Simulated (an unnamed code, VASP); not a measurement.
## CsH: VASP beside the unnamed code

```
CELL_PARAMETERS angstrom
0.00000 3.21435 3.21435
3.21435 0.00000 3.21435
3.21435 3.21435 0.00000
ATOMIC_POSITIONS crystal
Cs 0.00000 0.00000 0.00000
H 0.50000 0.50000 0.50000
```

Change from the starting cell: volume scaled by 1.025.

Alike in both runs: task single point; functional PBE; k mesh 8 × 8 × 8; occupations fermi-dirac, width 0.03 eV; no spin polarisation.

```csv
,VASP,unnamed code
version,VASP 6.6.1,unnamed code
potentials or method,"VASP PAW PBE potentials, release 64 (Cs_sv, H), cutoff 520 eV","all-electron LAPW, scalar-relativistic"
```

VASP gave:

| Property | Result |
| --- | --- |
| gap on the k mesh at the Fermi level (eV) | 2.34 |
| pressure (GPa) | 0.0 |

**Question.** What did the unnamed code give for the same quantities?

**Answer.** gap on the k mesh at the Fermi level (eV): 2.35; pressure (GPa): 0.0.

The unnamed code ran all-electron here, so the differences hold the error of VASP's frozen core and of both bases.

Caveats: spin-orbit coupling is left out, which moves the levels of the heavy elements. A k mesh can miss the band edges.

Time and hardware:

- unnamed code: 3.1 s of wall time on 1 thread of an Arm Neoverse V1, started by `dft run input.yaml --threads 1 --pin off --max-ram 2048MiB --backend cpu --events-out ev --progress --plain --runs-dir out`.

Each time is that of a single run on a shared host, so it is rough. A run may also have computed things that aren't shown. The unnamed code was a development build. These times show the scale of the cost.
